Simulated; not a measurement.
**AlRh: the effect of functional**

AlRh:

```
Rh Al
1.0
     3.03572    0.00000    0.00000
     0.00000    3.03572    0.00000
     0.00000    0.00000    3.03572
Rh Al
1 1
Direct
  0.50000 0.50000 0.50000
  0.00000 0.00000 0.00000
```

The cell comes from a database or a generator and needn't be the stable form of this composition.

The cell isn't the ideal one: volume scaled by 1.06.

Alike in all runs:

* Program: an electronic-structure code
* Task: single point
* Potentials or basis: all-electron LAPW, scalar-relativistic
* Basis error allowed: 0.001 eV/atom
* k mesh: 9 × 9 × 9
* Occupations: fermi-dirac, width 0.05 eV
* Spin: no spin polarisation

| functional | cutoff | pressure (GPa) |
| --- | --- | --- |
| LDA | 235 eV (chosen from the basis error) | -16.2 |
| PBEsol | 234 eV (chosen from the basis error) | ? |
| r2SCAN | 234 eV (chosen from the basis error) | -10.8 |

Problem. What does the run with functional PBEsol give?

Solution. Pressure -11.8 GPa.

Wall-clock times with 2 atoms in the input: PBEsol single point, 6.3 s; LDA single point, 6.4 s; r2SCAN single point, 8.5 s. They ran on one thread of Intel Xeon at 2.7 GHz. The times give a sense of scale, and aren't a controlled comparison. The hosts were shared with other jobs. The program was a development build.
